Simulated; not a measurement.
MoSe2: equation of state with PBEsol

Crystal: MoSe2.

```xyz
3
Lattice="1.6601 0.9584 6.8598 -1.6601 0.9584 6.8598 0.0000 -1.9169 6.8598" Properties=species:S:1:pos:R:3 pbc="T T T"
Mo    0.0000    0.0000   13.7215
Se    0.0000    0.0000    5.2079
Se    0.0000    0.0000    8.5167
```

Measurements of this composition are mostly on another form, of space group No. 194.

| Quantity | Value |
| --- | --- |
| Program | unnamed code |
| Task | equation of state |
| Functional | PBEsol |
| Potentials or basis | all-electron LAPW, scalar-relativistic |
| Basis error allowed | 0.002 eV/atom |
| k mesh | 9 × 9 × 9 |
| Occupations | fermi-dirac, width 0.05 eV |
| Spin | no spin polarisation |

* Equilibrium volume: 21.30 Å³/atom
* Bulk modulus at fixed shape and positions: 124 GPa
* Pressure derivative of the bulk modulus: 4.6

Energy against volume, from the lowest point:
```csv
volume (Å³/atom),energy (meV/atom)
20.519,11.86
20.956,2.15
21.392,0.00
21.829,4.65
22.265,15.35
22.702,31.46
23.139,52.37
```

All runs of the series together: 6.8 min on 2 threads of Intel(R) Xeon(R) Platinum 8488C (Sapphire Rapids) (shared host).

Caveat: the cell was scaled at fixed shape and fractional positions, which overstates the stiffness of a crystal with free parameters, most of all of layers and chains.
